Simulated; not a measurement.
## AlGaN2: moving N off its site

AlGaN2, P3m1, a = 3.145 Å, c = 5.097 Å (as given, not relaxed at this level: -0.4 GPa, forces to 0.08 eV/Å). The structure is a Materials Project entry; whether it is the stable form wasn't checked. The program: r2SCAN, PAW, 500 eV, Γ-centred 12×12×6 mesh on 4 atoms, Gaussian smearing 0.05 eV; no spin polarisation.

```
Al Ga N
1.0
     3.14528    0.00000    0.00000
    -1.57264    2.72389    0.00000
     0.00000    0.00000    5.09689
Al Ga N
1 1 2
Direct
  0.00000 0.00000 0.99926
  0.66667 0.33333 0.49717
  0.66667 0.33333 0.11180
  0.00000 0.00000 0.62816
```

Atom 3 (N) moves by x along the unit vector (0.000, 1.000, 0.000), with its periodic images; all else is held. y is the free energy of the cell over the start, F the force along the path summed over the moved atoms.

```
  x (Å) y (meV) F (eV/Å)
-0.1000        ?         ?
-0.0750     38.9      1.00
-0.0500     17.8      0.69
-0.0250      4.6      0.36
 0.0000      0.0      0.00
 0.0250      4.8     -0.39
 0.0500     19.9     -0.82
 0.0750     46.0     -1.28
 0.0875     63.5     -1.53
 0.1000     84.2     -1.78
```

Q: Fit y = c2 x² + c3 x³ + c4 x⁴ to the energies of the other rows, give the force constant, and predict energy and force of the missing row.

A: Least squares on the rows shown. y = 7513 x² + 8414 x³ + 6378 x⁴. The force constant is 2 c2 = 15.0 eV/Å² (for all images moving together, not for a lone atom). The force −dy/dx at the missing row is 1.28 eV/Å (computed 1.27). At x = -0.1000 the fit asked for gives 67.4 meV. The run gave 67.3 meV, so the fit is 0.1 meV too high, a small miss on the scale of the series.

The nitrogen sits in a single well along this path, but the well is lopsided: a displacement of 0.1000 Å costs 84.2 meV in the positive direction and 67.3 meV in the negative. The geometry explains this. The moved nitrogen has three Al neighbours in the adjacent cation layer and one Ga along c. Positive x drives it almost head-on towards one Al, where short-range repulsion rises steeply, whereas negative x takes it between the other two and stretches the first bond. The threefold axis permits this cubic term, and it also makes the in-plane force vanish at the start, so the zero there is no test of how well the structure is relaxed.

Because the Ga–N bond is perpendicular to the motion, its length hardly changes at first. The curvature therefore probably reflects mainly Al–N stretching, with some bond bending, and says little about the stiffness of the Ga–N bond. Nor does it give a phonon frequency, which would require the coupled motion of the other sublattices.

Run times: 10 of the runs behind this (r2SCAN single point; inputs of 4 atoms) took 17 to 22 s of wall time each (median 18 s), on 1 to 2 threads of Arm Neoverse V2 or Intel Xeon Platinum 8259CL (Skylake/Cascade Lake). Launch command of the longest: `dft run input.yaml --threads 1 --pin off --max-ram 2560MiB --backend cpu --events-out ev --progress --plain --runs-dir out`. The hosts were shared, and the program was a development build.
